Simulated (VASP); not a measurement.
HgS:

```
Hg S
1.0
     0.00000    2.92585    2.92585
     2.92585    0.00000    2.92585
     2.92585    2.92585    0.00000
Hg S
1 1
Direct
  0.00000 0.00000 0.00000
  0.75000 0.75000 0.75000
```

Measurements of this composition are mostly on another form, of space group No. 152.

```yaml
Program: VASP 6.6.1
Task: relaxation of cell and atoms
Functional: PBE0
Potentials_or_basis: VASP PAW PBE potentials, release 64 (Hg, S)
Cutoff: 600 eV
k_mesh: 4 × 4 × 4
Occupations: fermi-dirac, width 0.05 eV
Spin: no spin polarisation
```

At the start: pressure 2.7 GPa; volume 25.05 Å³/atom.

Problem. Where does the relaxation end?

Solution. Over 3 steps the energy falls by 8.4 meV/atom and the volume is 26.09 Å³/atom (+4.1 %); space group F-43m (No. 216, to 0.05 Å).

Step by step:
| step | energy change (eV) | largest force (eV/Å) | pressure (GPa) | volume (Å³) |
| --- | --- | --- | --- | --- |
| 1 | 0.0000 | 0.0000 | 2.67 | 50.09 |
| 2 | -0.0132 | 0.0000 | -1.10 | 53.19 |
| 3 | -0.0168 | 0.0000 | 0.01 | 52.17 |

Final structure:
```yaml
crystal:
  lattice:
    - [0.00000, 2.96575, 2.96575]
    - [2.96575, 0.00000, 2.96575]
    - [2.96575, 2.96575, 0.00000]
  atoms:
    - { symbol: Hg, position: [0.00000, 0.00000, 0.00000] }
    - { symbol: S, position: [0.75000, 0.75000, 0.75000] }
```

Caveat: the k mesh is coarse (spacing up to 0.46 Å⁻¹), so the values aren't converged, least of all with exact exchange; the PAW data sets were made with another functional, which shifts forces and pressure a little.

The PBE0 cell relaxation behind this (2 atoms in its input) took 30 min of wall time on one MPI rank of Intel Xeon Platinum 8375C (Ice Lake). The command was `mpirun -np 1 vasp_std > vasp.out`. The host was shared with other jobs, which can slow a run.
